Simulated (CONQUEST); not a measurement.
# PbS (Galena) (Fm-3m) in CONQUEST: equation of state, part 2 of 2

CONQUEST 1.3.

**5. Equation of state, PBE, 26.09 Å³/atom**

Conquest_input reads:

```
IO.Title PbS
IO.Coordinates coords.dat
IO.FractionalAtomicCoords T
IO.Iprint 2
IO.Iprint_init 1
General.NumberOfSpecies 2
General.PseudopotentialType hamann
AtomMove.TypeOfRun static
AtomMove.FullStress T
Grid.PointsAlongX 40
Grid.PointsAlongY 40
Grid.PointsAlongZ 60
DM.SolutionMethod diagon
Diag.MPMesh T
Diag.GammaCentred T
Diag.MPMeshX 6
Diag.MPMeshY 6
Diag.MPMeshZ 5
Diag.kT 0.00183747
minE.SCTolerance 1e-6
SC.MaxIters 100
IO.AtomChargeOutput T
%block ChemicalSpeciesLabel
1 207.200 Pb
2 32.070 S
%endblock
```

coords.dat reads:

```
    7.9258966308     0.0000000000     0.0000000000
    0.0000000000     7.9258966308     0.0000000000
    0.0000000000     0.0000000000    11.2089105082
4
  0.0000000000   0.0000000000   0.0000000000 1 T T T
  0.5000000000   0.5000000000   0.5000000000 1 T T T
  0.0000000000   0.0000000000   0.5000000000 2 T T T
  0.5000000000   0.5000000000   0.0000000000 2 T T T
```

Potentials or basis: PseudoDojo NC PBE, DZP, grid of 40 × 40 × 60 points.

Started as:

```console
$ Conquest
```

The log of the run:

```text
Simulation cell dimensions:     7.9259 a0 x     7.9259 a0 x    11.2089 a0

      Atomic coordinates (a0)
         Atom         X         Y         Z  Species
            1    0.0000    0.0000    0.0000        1
            2    3.9629    3.9629    5.6045        1
            3    0.0000    0.0000    5.6045        2
            4    3.9629    3.9629    0.0000        2

         Monkhorst-Pack mesh:   6 x   6 x   5 gamma-centred
        This calculation includes non-local pseudopotentials,
         with a maximum core radius of      7.54117217

    Job title: PbS
    Job to be run: static calculation

[... 5 lines left out ...]
      Using Fermi-Dirac smearing

    Integration grid size:     40 x   40 x   60

    Integration grid spacing:  0.198 a0 x 0.198 a0 x 0.187 a0

    Number of species:  2
    --------------------------------------------------------
    |   #  mass (au)  Charge (e)  SF Rad (a0)  NSF  Label  |
    --------------------------------------------------------
    |   1    207.200      14.000        7.926   18  Pb     |
    |   2     32.070       6.000        6.341   13  S      |
    --------------------------------------------------------
          SCF tolerance:                 0.00000100
          SCF iterations:               100

    The functional used will be GGA PBE96

           radial cut-off to be used is taken to be max PAO cut-off radius for this species:    7.541172

           greatest ang. mom. for making density from PAOs:  2

           radial cut-off to be used is taken to be max PAO cut-off radius for this species:    6.083497

           greatest ang. mom. for making density from PAOs:  2
    Minimum blocs/proc is     1500. Maximum blocs/proc is     1500
    set_atom_dens: In set_atomic_density, electrons :      40.000000000000
 matrix_size & matrix_size_padH =           62          62

    Screened ion int: energy:    -123.037203466192 Ha

    new_SC_potl: Starting.  Tolerance:  0.10000E-05

    PulayMixSC: Starting Pulay mixing, A_up =  0.500 A_dn =  0.500
    PulayMixSC: Spin non-polarised calculation.
          Harris-Foulkes Energy            :      -162.921405773142965 Ha
          (TS=0 as O(N) or entropic contribution is negligible)
          DFT Total Energy                 :      -162.824905247915524 Ha
          Total number of electrons        :        39.999999999999723
    PulayMixSC: Pulay iteration     1 residual:              0.24569E-02
          Harris-Foulkes Energy            :      -162.887413747154881 Ha
          GroundState Energy (E-(1/2)TS)   :      -162.887415252442878 Ha
          Free Energy (E-TS)               :      -162.887416757730904 Ha
          DFT Total Energy                 :      -162.876964915928170 Ha
          Total number of electrons        :        40.000025050587666
    PulayMixSC: Pulay iteration     2 residual:              0.11757E-02
          Harris-Foulkes Energy            :      -162.883628910485982 Ha
          GroundState Energy (E-(1/2)TS)   :      -162.883629298611737 Ha
          Free Energy (E-TS)               :      -162.883629686737521 Ha
          DFT Total Energy                 :      -162.883627722208018 Ha
          Total number of electrons        :        40.000036282654747
    PulayMixSC: Pulay iteration     3 residual:              0.36876E-03
          Harris-Foulkes Energy            :      -162.883664956145736 Ha
          GroundState Energy (E-(1/2)TS)   :      -162.883665264624256 Ha
          Free Energy (E-TS)               :      -162.883665573102775 Ha
          DFT Total Energy                 :      -162.883649284900031 Ha
          Total number of electrons        :        40.000056381821729
    PulayMixSC: Pulay iteration     4 residual:              0.44327E-04
          Harris-Foulkes Energy            :      -162.883658474100883 Ha
          GroundState Energy (E-(1/2)TS)   :      -162.883658769983896 Ha
          Free Energy (E-TS)               :      -162.883659065866937 Ha
          DFT Total Energy                 :      -162.883657782885706 Ha
          Total number of electrons        :        40.000054642793209
    PulayMixSC: Pulay iteration     5 residual:              0.10218E-04
          Harris-Foulkes Energy            :      -162.883658604859079 Ha
          GroundState Energy (E-(1/2)TS)   :      -162.883658904387005 Ha
          Free Energy (E-TS)               :      -162.883659203914902 Ha
          DFT Total Energy                 :      -162.883658351823499 Ha
          Total number of electrons        :        40.000054680643586
    PulayMixSC: Pulay iteration     6 residual:              0.47288E-05
          Harris-Foulkes Energy            :      -162.883658450781468 Ha
          GroundState Energy (E-(1/2)TS)   :      -162.883658748723207 Ha
          Free Energy (E-TS)               :      -162.883659046664917 Ha
          DFT Total Energy                 :      -162.883658450620203 Ha
          Total number of electrons        :        40.000055108806698
    PulayMixSC: Pulay iteration     7 residual:              0.15821E-06
    PulayMixSC: Reached SCF tolerance of  0.15821E-06 after      7 iterations
      | Number of electrons      =        40.000055
      |* band energy as 2Tr[K.H] =       -22.904027147049899 Ha
      |  screened ion-ion energy =      -123.037203466191755 Ha
      |  Ha correction           =         0.607589055214720 Ha
      |  XC correction           =       -17.550011120750085 Ha
      | GS Energy as E-(1/2)TS   =      -162.883658748723207 Ha
      | Free Energy as E-TS      =      -162.883659046664917 Ha
      |* Harris-Foulkes energy   =      -162.883658450781468 Ha
      |* DFT total energy        =      -162.883658450620203 Ha
      |  estimated accuracy      =        -0.000000000161265 Ha

    force: Forces on atoms (Ha/a0)
    force:  Atom   X              Y              Z
    force:     1   0.0000000000   0.0000000000  -0.0000000000
    force:     2   0.0000000000   0.0000000000   0.0000000000
    force:     3   0.0000000000   0.0000000000   0.0000000000
    force:     4  -0.0000000000   0.0000000000  -0.0000000000

    force: Maximum force :        0.00000000(Ha/a0) on atom         1 in z direction
    force: Force Residual:        0.00000000 Ha/a0
    force: Total stress:         -2.78147415     0.00000000     0.00000000 GPa
                             0.00000000    -2.78147415    -0.00000000
                             0.00000000    -0.00000000    -2.78422562
    force: Average pressure:      2.78239130 GPa

    force: Finished force
    get_E_and_F: Change in energy during last step of electronic optimisation:  0.15408E-06

    BIBLIOGRAPHY: Please consider citing the following references in the conquest.bib file

    CONQUEST:         Bowler2002pt, Miyazaki2004, Nakata2020
    Basis:            Bowler2019
    DM:               Bowler:2006xr
    Pseudopotentials: Hamann2013, Bowler2019
    XC functional:    Perdew1996
```

What came out:

```yaml
Free_energy: -4432.2902 eV
Pressure: 2.8 GPa
Mulliken_charges: Pb +0.64; S -0.64 e
```

Caveat: Mulliken charges move with the basis; this odd mesh misses L, where the gap lies, so gap, dielectric constants and Born charges aren't listed; the basis of atomic orbitals isn't converged, which shifts pressures, moduli and gaps.

**6. Equation of state, PBE, 26.61 Å³/atom (volume scaled by 1.02)**

Conquest_input is that of step 5.

coords.dat reads:

```
    7.9783875422     0.0000000000     0.0000000000
    0.0000000000     7.9783875422     0.0000000000
    0.0000000000     0.0000000000    11.2831438671
4
  0.0000000000   0.0000000000   0.0000000000 1 T T T
  0.5000000000   0.5000000000   0.5000000000 1 T T T
  0.0000000000   0.0000000000   0.5000000000 2 T T T
  0.5000000000   0.5000000000   0.0000000000 2 T T T
```

Potentials or basis: PseudoDojo NC PBE, DZP, grid of 40 × 40 × 60 points.

Started as:

```console
$ Conquest
```

The run converged. Its results:

* Free energy: -4432.3185 eV
* Pressure: 1.6 GPa
* Mulliken charges: Pb +0.63; S -0.63 e

Caveat: Mulliken charges move with the basis; this odd mesh misses L, where the gap lies, so gap, dielectric constants and Born charges aren't listed; the basis of atomic orbitals isn't converged, which shifts pressures, moduli and gaps; the run breaks the cell's symmetry a little.

**7. Equation of state, PBE, 27.13 Å³/atom (volume scaled by 1.04)**

Conquest_input is that of step 6.

coords.dat reads:

```
    8.0301967053     0.0000000000     0.0000000000
    0.0000000000     8.0301967053     0.0000000000
    0.0000000000     0.0000000000    11.3564130881
4
  0.0000000000   0.0000000000   0.0000000000 1 T T T
  0.5000000000   0.5000000000   0.5000000000 1 T T T
  0.0000000000   0.0000000000   0.5000000000 2 T T T
  0.5000000000   0.5000000000   0.0000000000 2 T T T
```

Started as:

```console
$ Conquest
```

The run converged. Its results:

* Free energy: -4432.3309 eV
* Pressure: 0.4 GPa
* Mulliken charges: Pb +0.62; S -0.62 e

Caveat: Mulliken charges move with the basis; this odd mesh misses L, where the gap lies, so gap, dielectric constants and Born charges aren't listed; the basis of atomic orbitals isn't converged, which shifts pressures, moduli and gaps; the run breaks the cell's symmetry a little.

**8. Equation of state, PBE, 27.65 Å³/atom (volume scaled by 1.06)**

Conquest_input is that of step 7.

coords.dat reads:

```
    8.0813458340     0.0000000000     0.0000000000
    0.0000000000     8.0813458340     0.0000000000
    0.0000000000     0.0000000000    11.4287488796
4
  0.0000000000   0.0000000000   0.0000000000 1 T T T
  0.5000000000   0.5000000000   0.5000000000 1 T T T
  0.0000000000   0.0000000000   0.5000000000 2 T T T
  0.5000000000   0.5000000000   0.0000000000 2 T T T
```

Started as:

```console
$ Conquest
```

It converged, with:

```yaml
Free_energy: -4432.3293 eV
Pressure: -0.6 GPa
Mulliken_charges: Pb +0.61; S -0.61 e
```

Caveat: Mulliken charges move with the basis; this odd mesh misses L, where the gap lies, so gap, dielectric constants and Born charges aren't listed; the basis of atomic orbitals isn't converged, which shifts pressures, moduli and gaps; the run breaks the cell's symmetry a little.

**9. Equation of state, PBE**

Potentials or basis: PseudoDojo NC PBE, DZP, grid of 40 × 40 × 60 points.

No new run: the results of the series are fitted here.

Results:

- Equilibrium volume: 27.33 Å³/atom
- Bulk modulus: 55 GPa
- Pressure derivative of the bulk modulus: 3.9 (rough: it moves with the points fitted)

Energy against volume, from the lowest point:
```csv
volume (Å³/atom),energy (meV/atom)
24.521,58.54
25.042,37.35
25.564,21.49
26.086,10.18
26.607,3.10
27.129,0.00
27.651,0.38
```

Caveat: this odd mesh misses L, where the gap lies, so gap, dielectric constants and Born charges aren't listed; the DZP basis gives volumes some 2 % larger than converged bases do, and moduli off by several per cent; the basis of atomic orbitals isn't converged, which shifts pressures, moduli and gaps.
